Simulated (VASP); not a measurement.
HBr, 4 atoms in the cell. It takes space group Cmc2_1 (No. 36, orthorhombic). The conventional cell has a = 6.120 Å, b = 5.440 Å, c = 5.614 Å, α = 90.00°, β = 90.00°, γ = 90.00°. H (site symmetry m) is surrounded by 1 Br at 1.38 Å. Around Br (site symmetry m) lie 1 H at 1.38 Å. 

```yaml
Program: VASP 6.6.1
Task: single point
Functional: PBEsol
Potentials_or_basis: VASP PAW PBE potentials, release 64 (H, Br)
Cutoff: 520 eV
k_mesh: 4 × 4 × 4
Occupations: gaussian, width 0.1 eV
Spin: no spin polarisation
Dipole_correction: no
Further_INCAR_settings: ALGO = Normal; EDIFF = 1e-06; NBANDS = 16
```

Potentials or basis: VASP PAW PBE potentials, release 64 (H, Br).

Launch:

```sh
$ cat potpaw_PBE.64/H/POTCAR potpaw_PBE.64/Br/POTCAR > POTCAR
$ mpirun -np 1 vasp_std > vasp.out
```

Hardware: 1 thread of Intel(R) Xeon(R) Platinum 8375C CPU @ 2.90GHz (Ice Lake) (shared host).

Estimate the wall time of this run.

Run time: 21 s on 1 thread of Intel(R) Xeon(R) Platinum 8375C CPU @ 2.90GHz (Ice Lake) (shared host), peak memory 0.19 GiB. Counts: scf iterations 13, k points 21.
